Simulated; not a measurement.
## LiTiTe2 (P-3m1): energy against the cell's spin moment

The source of the geometry is a structure from the Materials Project; atoms and cell stay fixed.

Functional, mesh and filling: PBE, 10×10×5 k mesh, Fermi–Dirac smearing of 0.05 eV. PAW means the program on its default frozen-core files; LAPW is all-electron LAPW. Site moments are integrated in spheres about the atoms, whose radii differ between the methods.

The reference run was typed so:

```yaml
crystal:
  lattice:
    - [4.0021455302, 0.0, 0.0]
    - [-2.0010727651, 3.4659596988, 0.0]
    - [0.0, 0.0, 6.87854798]
  atoms:
    - { symbol: Li, position: [0.0, 0.0, 0.5] }
    - { symbol: Ti, position: [0.0, 0.0, 0.0], spin: 1.0 }
    - { symbol: Te, position: [0.3333333333, 0.6666666667, 0.23863635] }
    - { symbol: Te, position: [0.6666666667, 0.3333333333, 0.76136365] }
magnetization:
  spin_polarized: true
kpoints:
  mp_grid: { grid: [10, 10, 5] }
scf:
  occupations: { method: fermi_dirac, width: 0.05 }
  lower_state_search: "off"
hamiltonian:
  xc: pbe
  pseudopotentials: { kind: paw }
output:
  forces: true
  stress: true
  eigenvalues: true
  populations: true
  dos: { projected: true, de: 0.1, e_range: [-8, 5] }
  write_density: true
  write_potential: true
  elf: true
  volumetric_format: npy
```

Command: `dft run input.yaml --threads 2 --pin off --max-ram 6144MiB --backend cpu --events-out ev --progress --plain --runs-dir out`

The input for «total moment held at 0.36 μB» by PAW differs from it in these lines, output keys apart:

```diff
-    - { symbol: Ti, position: [0.0, 0.0, 0.0], spin: 1.0 }
+    - { symbol: Ti, position: [0.0, 0.0, 0.0], spin: 0.36 }
+  initial_magnetization: 0.36
+  spin_locking: { lock_magnetization: hard }
```

The input for «total moment held at 1.04 μB» by LAPW differs from it in these lines, output keys apart:

```diff
-    - { symbol: Ti, position: [0.0, 0.0, 0.0], spin: 1.0 }
+    - { symbol: Ti, position: [0.0, 0.0, 0.0], spin: 1.04 }
+  initial_magnetization: 1.04
+  spin_locking: { lock_magnetization: hard }
-  pseudopotentials: { kind: paw }
+  pseudopotentials: { kind: all_electron, lapw: { basis_error: 0.001 } }
```

Each run fixes M = N↑ − N↓ with two Fermi levels; the holding field B = (E_F↑ − E_F↓)/2μB is the slope of the free energy against M over μB. Energies count from each method's free run. The held moment starts on the atoms that carry the free run's moments.

Does the cell keep a net moment when the moments are free, and how does its energy change with a held moment?

The free run ends with M = 0.90 μB per cell. 
| M (μB/cell) | ΔF PAW (meV/cell) | ΔF LAPW (meV/cell) | B, PAW (T) | largest site moment, PAW (μB) | pressure, PAW (GPa) |
| --- | --- | --- | --- | --- | --- |
| 0.00 | +35.9 | +36.8 | – | 0.00 | -0.9 |
| 0.18 | +33.1 | – | -536 | 0.16 | -0.9 |
| 0.36 | +25.2 | – | -937 | 0.33 | -0.8 |
| 0.54 | +14.6 | – | -1052 | 0.48 | -0.7 |
| 0.72 | +4.7 | +5.0 | -769 | 0.64 | -0.5 |
| 0.81 | +1.4 | – | -476 | 0.71 | -0.4 |
| 1.04 | +11.6 | +11.4 | +4487 | 0.87 | -0.1 |
| 1.17 | +59.1 | – | +7642 | 0.92 | -0.1 |

Against an unpolarised PAW run, spin polarisation gains 9.0 meV per atom; the pressure goes from -0.9 to -0.3 GPa, the usual magnetovolume effect: the magnetic state wants the larger volume.

Check μB·B = dF/dM between M = 0.36 and 0.54 μB with the PAW numbers.

ΔF/ΔM = -10.7 meV / 0.18 = -59.3 meV per μB, which is -1024 T with μB = 0.05788 meV/T. The mean of the two holding fields is -995 T. The slope equals the mean of B over the step, so the two agree where B(M) is nearly straight between its ends, and here they lie within a tenth of each other.

Separate runs put a uniform field on the spins (g = 2):

```csv
field (T),M PAW (μB/cell),M LAPW (μB/cell)
300,0.935,0.937
600,0.956,0.958
```

The rows needn't lie on one branch: at M = 0 the run is unmagnetised, so slopes across such rows needn't follow B.

The runs typed with the search for lower states off end where their start leads. Spin–orbit coupling is left out although heavy atoms are present. These are results for the start and cell typed. The real compound can order otherwise, in a larger cell, or not at all, since semilocal functionals without spin fluctuations often overstate magnetism; near a collapse of the moment, mesh and smearing move it by tens of per cent.

Run times: 18 timed runs behind this (inputs of 4 atoms) took 2.8 to 31 s of wall time each (median 6.3 s), on 2 threads of Intel Xeon 6975P-C (Granite Rapids). The hosts were shared, and the program was a development build.
